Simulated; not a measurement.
# Sn2S4N: reference runs

Aim: a first look at Sn2S4N with PBE, on the cell as given.

Program: an electronic-structure code. These are calculated values, not measurements. Logs are shortened: lines on timing, memory, paths and dates and some standing lists are left out, and cuts for length are marked.

## 1. The cell of the first run

The cell holds a slab with vacuum, 14 atoms: a = 7.197 Å, b = 7.197 Å, c = 21.552 Å, α = 90.00°, β = 90.00°, γ = 120.00°.

## 2. Single point, PBE

The input, input.yaml:

```yaml
crystal:
  lattice:
    - [7.1966006838, 0.0, 0.0]
    - [-3.598300342, 6.232439013, 0.0]
    - [0.0, 0.0, 21.5522332]
  atoms:
    - { symbol: S, position: [0.1666666667, 0.3333333333, 0.3711912323] }
    - { symbol: S, position: [0.1666666666, 0.8333333333, 0.3711912323] }
    - { symbol: S, position: [0.6666666667, 0.3333333333, 0.3711912323] }
    - { symbol: S, position: [0.6666666667, 0.8333333333, 0.3711912323] }
    - { symbol: Sn, position: [0.0, 0.0, 0.4384634535] }
    - { symbol: Sn, position: [0.0, 0.5, 0.4384634535] }
    - { symbol: Sn, position: [0.5, 0.0, 0.4384634535] }
    - { symbol: Sn, position: [0.5, 0.5, 0.4384634535] }
    - { symbol: S, position: [0.3333333334, 0.1666666667, 0.5057356748] }
    - { symbol: S, position: [0.3333333334, 0.6666666667, 0.5057356748] }
    - { symbol: S, position: [0.8333333334, 0.1666666667, 0.5057356748] }
    - { symbol: S, position: [0.8333333333, 0.6666666667, 0.5057356748] }
    - { symbol: "N", position: [0.5612273591, 0.3631076915, 0.6065372938] }
    - { symbol: "N", position: [0.6666666667, 0.3333333334, 0.5762620089] }
hamiltonian:
  xc: pbe
  pseudopotentials: { kind: paw }
kpoints:
  mp_grid: { grid: [5, 5, 1] }
scf:
  occupations: { method: fermi_dirac, width: 0.05 }
output:
  forces: true
  eigenvalues: true
efield:
  axis: 3
  dipole_correction: true
  ramp_width: 0.04
```

Potentials or basis: built-in PAW.

Command:

```bash
$ dft run input.yaml --threads 4 --pin off --max-ram 11264MiB --backend cpu --events-out ev --progress --plain --runs-dir out
```

What it wrote:

```text
Warning: RAYON_NUM_THREADS=4 ignored (pool sized by the plan → 4); use --threads N
Engine: dft, aarch64-unknown-linux-gnu
Pseudopotentials: kind: paw
Pseudopotential: S, paw, valence charge 6, recommended cutoff 420 eV (normal), S.paw
Pseudopotential: Sn, paw, valence charge 14, recommended cutoff 420 eV (normal), Sn.paw
Pseudopotential: N, paw, valence charge 5, recommended cutoff 420 eV (normal), N.paw
Functional definition: PBE
  parameter kappa = 0.804
  parameter beta = 0.06672455060314922
  exchange = pbe_x(kappa = kappa, mu = beta*pi^2/3)
  correlation = pbe_c(beta = beta)
Crystal: 14 atoms, lattice volume = 966.669 Å³
Basis set: ecut = 420 eV, 18781 PW (Γ), exchange–correlation on 100×100×300 points (8 copies of the dense FFT grid, shifted against one another)
Bands: 71, of which v1, the nominal top of the filled ones, is band 57 counted from 1 (56 counted from 0)
Symmetry: 1 space group operations
Space group: P1 (ITA 1), of the structure as read, at distance tolerance 9.9e-5 Å
k-points: 13 of 25 (time reversal used)
Non-local potential: S, projectors of the file, l = 0: 2, l = 1: 2, l = 2: 2
Non-local potential: Sn, projectors of the file, l = 0: 2, l = 1: 2, l = 2: 2, l = 3: 2
Non-local potential: N, projectors of the file, l = 0: 2, l = 1: 2, l = 2: 1
PAW form: soft (Blöchl's): semilocal exchange-correlation on the pseudo side does not see the compensation charge
PAW one-centre angular grid: S, 110 points (default); XC on 64 Gauss nodes
PAW one-centre angular grid: Sn, 590 points (default); XC on 64 Gauss nodes
PAW one-centre angular grid: N, 110 points (default); XC on 64 Gauss nodes
Initial density: superposition of atomic densities (neutral atoms: chi_scale 0, normalization atom), corrected by the library's trained network
Initial wavefunctions: pseudopotential atomic-orbital guess
Functional: x = pbe(κ = 0.804, μ = 0.2195149727645171), c = pbe(β = 0.06672455060314922)
SCF iter   1: F=—  HF=-32084.101672 eV  |F-HF|=—  |Δ(HF+E_count)|=         —  Δρ=1.72e-3  dr2=3.85e-2  ethr=1.77e-3  p=0.004 e·Å  D=6.71e-4 V/Å  ΔV_dip=-0.01 eV  dr2_dipole=4.89e-3  V_vac-E_F(+/−)=5.66/5.68 eV  ⟨swp⟩=9.5  Hψ=4976  notcnv=0  defer=25
efield: sawtooth ramp at fractional position 0.9689 (placed from the atoms, in the widest stretch of the axis that holds none; the zero of the levels goes with the place), width 0.0400; the density the first Hamiltonian is built on has a dipole p = 0.004 e·Å; the dipole correction subtracts the counter field D = 6.71e-4 V/Å, which shifts the + side's vacuum level by -0.01 eV against the − side's; the planar-averaged density in the ramp window peaks in size at 1.1e-5 e/Å³
preconditioner: auto → Resta (q_TF=auto, 1.911 Å⁻¹)  ε∞=1.7  [insulator: Δε(μ)=1.692 eV  Ē_g=15.505 eV  σ=0.050 eV  W_gap=1.00  n_scr=108 (ndim 8)  ℏωp=12.8 eV  f_vac=0.678  D(μ)=0.00/eV (n_scr^D=0)  ε∞_Penn≈1.7  vacuum switching on, ρ_ref=1.7e-2 e/Å³]
SCF iter   2: F=—  HF=-32084.104866 eV  |F-HF|=—  |Δ(HF+E_count)|=   3.19e-3  Δρ=1.08e-3  dr2=2.63e-2  ethr=3.37e-5  p=0.083 e·Å  D=1.55e-2 V/Å  ΔV_dip=-0.33 eV  dr2_dipole=3.93e-3  V_vac-E_F(+/−)=5.52/5.85 eV  ⟨swp⟩=2.8  Hψ=1913  notcnv=0  defer=108
SCF iter   3: F=—  HF=-32084.109125 eV  |F-HF|=—  |Δ(HF+E_count)|=   4.26e-3  Δρ=6.86e-4  dr2=2.13e-2  ethr=2.31e-5  p=0.036 e·Å  D=6.73e-3 V/Å  ΔV_dip=-0.15 eV  dr2_dipole=5.51e-3  V_vac-E_F(+/−)=5.63/5.77 eV  ⟨swp⟩=2.7  Hψ=1134  notcnv=0  defer=108
SCF iter   4: F=—  HF=-32084.110037 eV  |F-HF|=—  |Δ(HF+E_count)|=   9.12e-4  Δρ=2.45e-4  dr2=5.41e-4  ethr=1.86e-5  p=0.073 e·Å  D=1.37e-2 V/Å  ΔV_dip=-0.29 eV  dr2_dipole=3.37e-5  V_vac-E_F(+/−)=5.56/5.86 eV  ⟨swp⟩=2.0  Hψ=1037  notcnv=0  defer=108
SCF iter   5: F=—  HF=-32084.111408 eV  |F-HF|=—  |Δ(HF+E_count)|=   1.37e-3  Δρ=8.46e-5  dr2=7.81e-5  ethr=4.74e-7  p=0.072 e·Å  D=1.35e-2 V/Å  ΔV_dip=-0.29 eV  dr2_dipole=2.76e-7  V_vac-E_F(+/−)=5.57/5.86 eV  ⟨swp⟩=2.0  Hψ=1638  notcnv=0  defer=108
SCF iter   6: F=—  HF=-32084.111491 eV  |F-HF|=—  |Δ(HF+E_count)|=   8.30e-5  Δρ=3.92e-5  dr2=1.32e-5  ethr=6.86e-8  p=0.072 e·Å  D=1.34e-2 V/Å  ΔV_dip=-0.29 eV  dr2_dipole=1.85e-7  V_vac-E_F(+/−)=5.58/5.87 eV  ⟨swp⟩=2.0  Hψ=1626  notcnv=0  defer=108
SCF iter   7: F=—  HF=-32084.111491 eV  |F-HF|=—  |Δ(HF+E_count)|=   1.05e-7  Δρ=1.77e-5  dr2=2.99e-6  ethr=1.16e-8  p=0.071 e·Å  D=1.33e-2 V/Å  ΔV_dip=-0.29 eV  dr2_dipole=8.50e-9  V_vac-E_F(+/−)=5.58/5.87 eV  ⟨swp⟩=2.0  Hψ=1548  notcnv=0  defer=108
SCF iter   8: F=—  HF=-32084.111491 eV  |F-HF|=—  |Δ(HF+E_count)|=   1.97e-7  Δρ=5.57e-6  dr2=2.25e-7  ethr=2.63e-9  p=0.071 e·Å  D=1.33e-2 V/Å  ΔV_dip=-0.29 eV  dr2_dipole=4.46e-11  V_vac-E_F(+/−)=5.58/5.87 eV  ⟨swp⟩=2.0  Hψ=1439  notcnv=0  defer=108
SCF iter   9: F=-32084.111492 eV  HF=-32084.111491 eV  |F-HF|=1.19e-7  |Δ(HF+E_count)|=   3.25e-7  Δρ=1.82e-6  dr2=2.05e-8  ethr=8.77e-11  p=0.071 e·Å  D=1.33e-2 V/Å  ΔV_dip=-0.29 eV  dr2_dipole=1.14e-11  V_vac-E_F(+/−)=5.58/5.87 eV  ⟨swp⟩=22.6  Hψ=6164  notcnv=0
SCF 1 converged in 9 iterations: F = -32084.111492 eV  dr2 = 2.05e-8
SCF converged after 9 iterations
Free energy (F): -32084.111492 eV
Harris-Foulkes:  -32084.111491 eV  (|F-HF|=1.19e-7)
Internal energy: -32084.111492 eV  (E = F + TS)
E sigma→0 (E₀):  -32084.111492 eV
Entropy (-TS):   -0.000000 eV (-0.000 meV/atom)
Fermi energy:    -1.857285 eV
Dipole field:    D = 0.013297 V/Å  (p = 0.071034 e·Å, saw-weighted, corrected)
Work function:   Φ+ = 5.5815 eV   Φ− = 5.8681 eV
Levels:          The Fermi level and band energies are counted from a zero that moves with the ramp; work functions are not
--- Per-component energies (eV) ---
  E_band       = -1542.310803
  E_kinetic    = 1869.798528
  E_local      = -62447.600794  (includes V_loc(G=0)·N_el)
  E_nonlocal   = 206.102832
  E_hartree    = 30799.095166
  E_xc         = -2419.718930
  E_vxc        = -1228.465212  (∫ρ·V_xc dr)
  E_paw        = -21630.114606  (= ΣΔE_a)
  E_vpaw       = -1541.553285  (= ΣTr[D̂ρ^β])
  E_aug_tail   = 0.000185  (compensation charges beyond the density's cutoff)
  E_efield     = 0.000472  (sawtooth field / dipole correction)
  E_vefield    = 1.209255  (∫n·V_field dr)
  E_ewald      = 21538.325655
  E_smearing   = -0.000000  (= −TS)
  E_closure    = 0.000000  (closes the sum)
  Σ components = -32084.111492   (vs F -32084.111492, Δ=0.00e0)
--- Forces (eV/Å), atoms counted from 1 ---
  atom   1  S      0.00218069     0.11867279    -0.78996421
  atom   2  S      0.07651671    -0.06868009    -0.79578313
  atom   3  S     -0.01333737    -0.00792008    -0.70705294
  atom   4  S     -0.07026337    -0.07863896    -0.78452840
  atom   5  Sn    -0.03554043     0.09845883     0.06601199
  atom   6  Sn     0.06420868     0.00230390    -0.11397071
  atom   7  Sn     0.03841167    -0.06463752    -0.13146892
  atom   8  Sn    -0.07932143     0.02921326    -0.18038514
  atom   9  S     -1.08129835    -0.82682671    -0.46079912
  atom  10  S     -0.01217839     0.02303676     0.80912352
  atom  11  S      0.94030441    -0.58426768     0.09878750
  atom  12  S      0.13375072     0.81494858     0.12195980
  atom  13  N     -0.17458638     0.11089487     1.51841175
  atom  14  N      0.21112463     0.43346083     1.34961915
  max |Σ_I F_I| component: 3.89e-5 eV/Å
--- Band table (eV; the first three rows and the last of 13) ---
  k-point 0: bands = ["-24.7158", "-23.6615", "-23.6355", "-23.6305", "-23.5518", "-23.5483", "-23.5255", "-23.5248", "-23.5097", "-23.5068", "-23.4955", "-23.4843", "-23.4790", "-23.4465", "-23.4415", "-23.4404", "-23.3914", "-23.3824", "-23.3122", "-23.3084", "-23.2986", "-16.6058", "-14.6905", "-14.5959", "-14.5894", "-14.5639", "-13.9439", "-13.9224", "-13.9170", "-10.5051", "-9.6692", "-9.6471", "-9.4872", "-8.5590", "-8.4429", "-7.7211", "-7.4026", "-7.2093", "-7.1575", "-6.5594", "-5.1550", "-5.1437", "-5.1247", "-4.8922", "-4.8188", "-4.6799", "-3.5118", "-3.3196", "-3.2826", "-3.2791", "-3.2380", "-3.1815", "-3.0371", "-3.0230", "-2.9819", "-2.8562", "-2.8433", "-1.0621", "-1.0465", "-0.7431", "0.1838", "1.0769", "1.3680", "1.3937", "2.1344", "2.1671", "2.4144", "2.8434", "2.8788", "3.3229", "3.4604"]
  k-point 1: bands = ["-24.7158", "-23.6510", "-23.6273", "-23.6219", "-23.5592", "-23.5453", "-23.5304", "-23.5204", "-23.5074", "-23.5044", "-23.4927", "-23.4859", "-23.4770", "-23.4536", "-23.4484", "-23.4414", "-23.3972", "-23.3869", "-23.3153", "-23.3112", "-23.2994", "-16.4882", "-14.9723", "-14.6432", "-14.6252", "-14.5904", "-13.9035", "-13.8740", "-13.8530", "-10.4342", "-9.5892", "-9.4968", "-9.3449", "-8.5297", "-8.4153", "-7.7022", "-7.2765", "-7.0526", "-6.9693", "-6.6140", "-5.4980", "-5.4839", "-5.0239", "-4.9645", "-4.8960", "-4.7380", "-4.0595", "-3.6036", "-3.5241", "-3.3696", "-3.3420", "-3.2777", "-3.2025", "-3.1075", "-3.0658", "-2.9512", "-2.7619", "-0.7871", "-0.5993", "-0.4329", "0.4648", "1.2652", "1.4702", "1.8118", "2.3254", "2.6597", "2.6886", "2.7885", "3.1112", "3.4551", "3.5966"]
  k-point 2: bands = ["-24.7158", "-23.6274", "-23.6142", "-23.5986", "-23.5812", "-23.5502", "-23.5355", "-23.5085", "-23.5035", "-23.4949", "-23.4944", "-23.4818", "-23.4725", "-23.4696", "-23.4656", "-23.4415", "-23.4076", "-23.3958", "-23.3201", "-23.3159", "-23.3004", "-16.1435", "-15.6030", "-14.7066", "-14.6910", "-14.3528", "-14.0509", "-13.8065", "-13.7906", "-10.3184", "-9.4834", "-9.4528", "-8.7932", "-8.4463", "-8.2684", "-7.7514", "-7.1784", "-6.8543", "-6.6251", "-6.3060", "-6.0038", "-5.9240", "-5.3614", "-5.1608", "-5.0837", "-4.6865", "-4.6644", "-4.1585", "-4.1312", "-3.7714", "-3.6583", "-3.3609", "-3.1784", "-3.0207", "-3.0060", "-2.8623", "-2.7660", "-0.2576", "0.0061", "0.1260", "0.3550", "1.3591", "1.6470", "2.2814", "2.4818", "3.1366", "3.3095", "3.3661", "3.6222", "3.6801", "3.7817"]
  k-point 12: bands = ["-24.7158", "-23.6339", "-23.6196", "-23.6017", "-23.5717", "-23.5449", "-23.5414", "-23.5122", "-23.5068", "-23.4964", "-23.4880", "-23.4838", "-23.4769", "-23.4668", "-23.4547", "-23.4476", "-23.4032", "-23.3949", "-23.3168", "-23.3141", "-23.3033", "-16.2566", "-15.2286", "-15.1915", "-14.4292", "-14.3292", "-13.9228", "-13.8897", "-13.8562", "-10.3580", "-9.7492", "-9.0403", "-8.9755", "-8.5152", "-8.3722", "-7.7299", "-7.1487", "-6.8363", "-6.6808", "-6.5442", "-6.0475", "-5.4047", "-5.3629", "-5.3054", "-4.7803", "-4.7512", "-4.7109", "-4.4972", "-3.6027", "-3.4977", "-3.4687", "-3.2770", "-3.2290", "-3.1609", "-3.0779", "-3.0371", "-2.8706", "-0.2441", "-0.2084", "0.0381", "0.5807", "1.4353", "1.5173", "2.4225", "2.7471", "2.7912", "2.8722", "3.4317", "3.4626", "3.5322", "3.5608"]
```

It took 35 s on 4 threads of Arm Neoverse V1, shared host; peak memory 2.1 GiB.

Results:

| Property | Result |
| --- | --- |
| Free energy | -32084.1115 eV |
| Largest force | 1.532 eV/Å |
| Band gap on the k mesh | 1.70 eV, indirect (least direct gap 1.78 eV) |
| Work function of the upper face | 5.58 eV |
| Work function of the lower face | 5.87 eV |
| Dipole across the slab | 0.071 e·Å |

Forces in eV/Å, atoms in the order of the input:
```
S    0.002  0.119 -0.790
S    0.077 -0.069 -0.796
S   -0.013 -0.008 -0.707
S   -0.070 -0.079 -0.785
Sn  -0.036  0.098  0.066
Sn   0.064  0.002 -0.114
Sn   0.038 -0.065 -0.131
Sn  -0.079  0.029 -0.180
S   -1.081 -0.827 -0.461
S   -0.012  0.023  0.809
S    0.940 -0.584  0.099
S    0.134  0.815  0.122
N   -0.175  0.111  1.518
N    0.211  0.433  1.350
```

Levels at points of the mesh, in eV from the valence-band top:
```csv
k point,band 54,band 55,band 56,band 57,band 58,band 59,band 60,band 61
"(0.00, 0.00, 0.00)",-0.26,-0.22,-0.10,-0.08,1.70,1.71,2.02,2.94
```

Caveat: odd divisions of the mesh miss points on the zone boundary, where band edges often lie, so the gap on the mesh can be too wide; spin-orbit coupling is left out, which moves the levels of the heavy elements.
